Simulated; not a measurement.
## A run on Ti3C2 that went wrong

Intended: Ti3C2, PBE, plane waves and PAW. The input:

```yaml
crystal:
  lattice:
    - [3.0666049652, 0.0, 0.0]
    - [-1.5333024826, 2.6557578032, 0.0]
    - [0.0, 0.0, 15.11715007]
  atoms:
    - { symbol: Ti, position: [0.3333333333, 0.6666666667, 0.84387771] }
    - { symbol: Ti, position: [0.6666666667, 0.3333333333, 0.34387771] }
    - { symbol: Ti, position: [0.6666666667, 0.3333333333, 0.15612229] }
    - { symbol: Ti, position: [0.3333333333, 0.6666666667, 0.65612229] }
    - { symbol: Ti, position: [0.0, 0.0, 0.0] }
    - { symbol: Ti, position: [0.0, 0.0, 0.5] }
    - { symbol: C, position: [0.6666666667, 0.3333333333, 0.91410376] }
    - { symbol: C, position: [0.3333333333, 0.6666666667, 0.41410376] }
    - { symbol: C, position: [0.6666666667, 0.3333333333, 0.58589624] }
    - { symbol: C, position: [0.3333333333, 0.6666666667, 0.08589624] }
basis:
  ecutwfc: 420
kpoints:
  mp_grid: { grid: [12, 12, 4] }
hamiltonian:
  xc: pbe
scf:
  occupations: { method: gaussian, width: 0.1 }
  max_iter: 12
  convergence: { dr2_threshold: "1e-19 eV" }
output:
  forces: true
  stress: true
  eigenvalues: true
```

Command:

```bash
dft run input.yaml --threads 2 --pin off --max-ram 5120MiB --backend cpu --events-out ev --progress --plain --runs-dir out
```

Output, shortened (HF is the Harris–Foulkes energy, dr2 the density residual in eV):

```text
Pseudopotential: Ti, paw, valence charge 12, recommended cutoff 420 eV (normal)
Pseudopotential: C, paw, valence charge 4, recommended cutoff 420 eV (normal)
Crystal: 10 atoms, lattice volume = 123.116 Å³
Basis set: ecut = 420 eV, 2379 PW (Γ), exchange–correlation on 48×48×216 points (8 copies of the dense FFT grid, shifted against one another)
Bands: 54, of which v1, the nominal top of the filled ones, is band 44 counted from 1 (43 counted from 0)
Symmetry: 24 space group operations
Space group: P63/mmc (ITA 194), of the structure as read, at distance tolerance 5.0e-5 Å
k-points: 57 of 576
Initial density: superposition of atomic densities, corrected by the library's trained network
SCF iter   1: HF=-16008.823850 eV  Δρ=6.51e-3  dr2=3.42e-2
SCF iter   2: HF=-16008.821468 eV  Δρ=3.86e-3  dr2=1.43e-2
SCF iter   3: HF=-16008.821729 eV  Δρ=9.52e-4  dr2=1.62e-3
SCF iter   4: HF=-16008.821648 eV  Δρ=4.39e-4  dr2=3.16e-4
   ...
SCF iter  10: HF=-16008.821472 eV  Δρ=2.94e-7  dr2=2.64e-10
SCF iter  11: HF=-16008.821472 eV  Δρ=5.94e-8  dr2=4.90e-12
SCF iter  12: HF=-16008.821472 eV  Δρ=1.83e-8  dr2=5.61e-13
Error: did not converge after 12 iterations: dr2 = 5.61e-13 (threshold 1.00e-19), under the density mixer `msr1`, which `scf.mixing.algorithm: auto` chose by the deck's other keys (type `scf.mixing.algorithm: msr1` to keep it); raise `scf.max_iter`, which need not help a stalled SCF …
```

Task: What is wrong, and how is it cured?

Result: The fault is an SCF threshold too tight for the iterations allowed. The residual can't fall so far within the iterations allowed. The cure is the default threshold.

Mended input, as a difference:

```diff
 scf:
-  max_iter: 12
-  convergence: { dr2_threshold: "1e-19 eV" }
```

Result of the mended run: a pressure of 0.72 GPa, a largest force of 0.039 eV/Å, no gap.

Time of the mended run: 22 s on 2 threads of Intel(R) Xeon(R) Processor @ 2.70GHz, on a shared host, peak memory 0.64 GiB.